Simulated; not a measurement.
A calculation with the program of Sb2Os (native input, structure typed inline):

input.yaml

```yaml
crystal:
  lattice:
    - [5.9381, 0.0, 0.0]
    - [0.0, 6.6961, 0.0]
    - [0.0, 0.0, 3.2044]
  atoms:
    - { symbol: Os, position: [0.503042, 0.499006, 0.504049] }
    - { symbol: Os, position: [0.999795, 0.998107, 0.997707] }
    - { symbol: Sb, position: [0.318196, 0.857698, 0.49863] }
    - { symbol: Sb, position: [0.681767, 0.143084, 0.498643] }
    - { symbol: Sb, position: [0.822626, 0.639984, 0.003473] }
    - { symbol: Sb, position: [0.179698, 0.361163, 0.003846] }
hamiltonian:
  xc: r2scan
  pseudopotentials: { kind: paw }
kpoints:
  mp_grid: { grid: [4, 3, 6] }
scf:
  occupations: { method: fermi_dirac, width: 0.1 }
output:
  forces: true
  stress: true
  eigenvalues: true
```

Potentials or basis: built-in PAW.

Launch:

```bash
$ dft run input.yaml --threads 2 --pin off --max-ram 5120MiB --backend cpu --events-out ev --progress --plain --runs-dir out
```

The cell isn't the ideal one: atoms moved at random, drawn with an rms of 0.02 Å.

Write the same calculation in another form: ASE script, structure from a P1 CIF.

As run:

The input run.py:

```python
import json

import ase.io
import numpy as np
from ase.calculators.calculator import CalculationFailed, Calculator
from ase.stress import full_3x3_to_voigt_6_stress
from ase.units import GPa

import dft as az

class DftCalculator(Calculator):
    implemented_properties = ["energy", "free_energy", "forces", "stress", "magmom"]

    def calculate(self, atoms, properties, system_changes):
        super().calculate(atoms, properties, system_changes)
        structure = atoms.copy()
        structure.set_constraint()
        structure.set_momenta(None)
        structure.set_masses(None)
        outcome = (
            az.Crystal.from_ase(structure)
            .calculation()
            .basis(xc_grid=3)
            .kpoints(4, 3, 6)
            .functional("r2scan")
            .pseudopotentials(kind="paw")
            .scf(tolerance=2e-10)
            .occupations(method="fermi_dirac", width=0.1)
            .forces()
            .stress()
            .run(threads=2)
        )
        if not outcome.report["converged"]:
            raise CalculationFailed("SCF not converged")
        report = outcome.report
        self.results = {
            "free_energy": report["lagrangian_ev"],
            "energy": report["lagrangian_ev"],
            "forces": np.array(report["forces_ev_ang"]),
            "stress": -GPa * full_3x3_to_voigt_6_stress(report["stress_gpa"]),
            "magmom": report["magnetization_mub"],
        }

np.set_printoptions(precision=5, suppress=True, linewidth=110)
atoms = ase.io.read("Sb2Os.cif")
atoms.info.pop("occupancy", None)
atoms.calc = DftCalculator()
print(f"free energy {atoms.get_potential_energy():.6f} eV")
print("forces (eV/A)", atoms.get_forces(), sep="\n")
print("stress (GPa, Voigt, tension positive)", atoms.get_stress() / GPa, sep="\n")
print(f"moment {atoms.get_magnetic_moment():.4f} muB")
```

The input Sb2Os.cif:

```cif
data_Sb2Os
_cell_length_a 5.93810000
_cell_length_b 6.69610000
_cell_length_c 3.20440000
_cell_angle_alpha 90.00000000
_cell_angle_beta 90.00000000
_cell_angle_gamma 90.00000000
_space_group_name_H-M_alt 'P1'
_space_group_name_Hall 'P 1'
_space_group_IT_number 1
loop_
_space_group_symop_operation_xyz
'x,y,z'
loop_
_atom_site_label
_atom_site_type_symbol
_atom_site_symmetry_multiplicity
_atom_site_Wyckoff_symbol
_atom_site_fract_x
_atom_site_fract_y
_atom_site_fract_z
_atom_site_occupancy
Os1 Os 1 a 0.5030420000 0.4990060000 0.5040490000 1
Os2 Os 1 a -0.0002050000 -0.0018930000 -0.0022930000 1
Sb1 Sb 1 a 0.3181960000 0.8576980000 0.4986300000 1
Sb2 Sb 1 a 0.6817670000 0.1430840000 0.4986430000 1
Sb3 Sb 1 a 0.8226260000 0.6399840000 0.0034730000 1
Sb4 Sb 1 a 0.1796980000 0.3611630000 0.0038460000 1
```

Potentials or basis: built-in PAW.

Run with:

```console
$ python run.py
```

Both were run:

|  | native input, structure typed inline | ASE script, structure from a P1 CIF |
| --- | --- | --- |
| Pressure | 2.9 GPa | 2.9 GPa |
| Largest force | 0.434 eV/Å | 0.434 eV/Å |

Keys that steer only the numerical path or the files written may differ.

Caveat: the PAW data sets were made with another functional, which shifts forces and pressure a little.

Of two timed runs behind this (r2SCAN single point; inputs of 6 atoms), the shorter needed 32 s of wall time and the longer 34 s, on 2 threads of Arm Neoverse V1. The hosts were shared, so the times are rough. The program was a development build.
